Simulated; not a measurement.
Set up this calculation, as the native input.

- Task: band structure
- Functional: PBE
- Potentials or basis: built-in PAW
- Cutoff: 420 eV (not typed: the program's choice for these potentials)
- k mesh: 5 × 5 × 5
- Occupations: fermi-dirac, width 0.05 eV
- Spin: spin-orbit coupling, no magnetisation
- Path: [["G", "X", "W", "K", "G", "L", "U", "W", "L", "K"], ["U", "X"]]
- Points for each segment of the path: 14

The system is In2Au.

```xyz
3
Lattice="0.0000 3.2510 3.2510 3.2510 0.0000 3.2510 3.2510 3.2510 0.0000" Properties=species:S:1:pos:R:3 pbc="T T T"
Au    0.0000    0.0000    0.0000
In    4.8765    4.8765    4.8765
In    1.6255    1.6255    1.6255
```

One way to write it, as run:

input.yaml

```yaml
crystal:
  lattice:
    - [0.0, 3.251, 3.251]
    - [3.251, 0.0, 3.251]
    - [3.251, 3.251, 0.0]
  atoms:
    - { symbol: Au, position: [0.0, 0.0, 0.0] }
    - { symbol: In, position: [0.75, 0.75, 0.75] }
    - { symbol: In, position: [0.25, 0.25, 0.25] }
hamiltonian:
  xc: pbe
  pseudopotentials: { kind: paw_fr }
magnetization:
  noncollinear: true
  spin_orbit: true
kpoints:
  mp_grid: { grid: [5, 5, 5] }
  band_path:
    path:
      - [[0.0, 0.0, 0.0], [0.5, 0.0, 0.5], [0.5, 0.25, 0.75], [0.375, 0.375, 0.75], [0.0, 0.0, 0.0], [0.5, 0.5, 0.5], [0.625, 0.25, 0.625], [0.5, 0.25, 0.75], [0.5, 0.5, 0.5], [0.375, 0.375, 0.75]]
      - [[0.625, 0.25, 0.625], [0.5, 0.0, 0.5]]
    npoints: 14
scf:
  occupations: { method: fermi_dirac, width: 0.05 }
  n_extra_bands: 7
output:
  forces: true
  stress: true
  eigenvalues: true
  fatbands: true
  write_density: true
  write_potential: true
  elf: true
  volumetric_format: npy
```

Potentials or basis: built-in PAW.

Command:

```sh
$ dft run input.yaml --threads 2 --pin off --max-ram 5632MiB --backend cpu --events-out ev --progress --plain --runs-dir out
```

Results of the run:

- Pressure: 5.2 GPa
- Band gap on the k mesh: none (metal or under the smearing width)

Run time: 29 s on 2 threads of Intel(R) Xeon(R) 6975P-C (Granite Rapids) (shared host), peak memory 0.82 GiB.
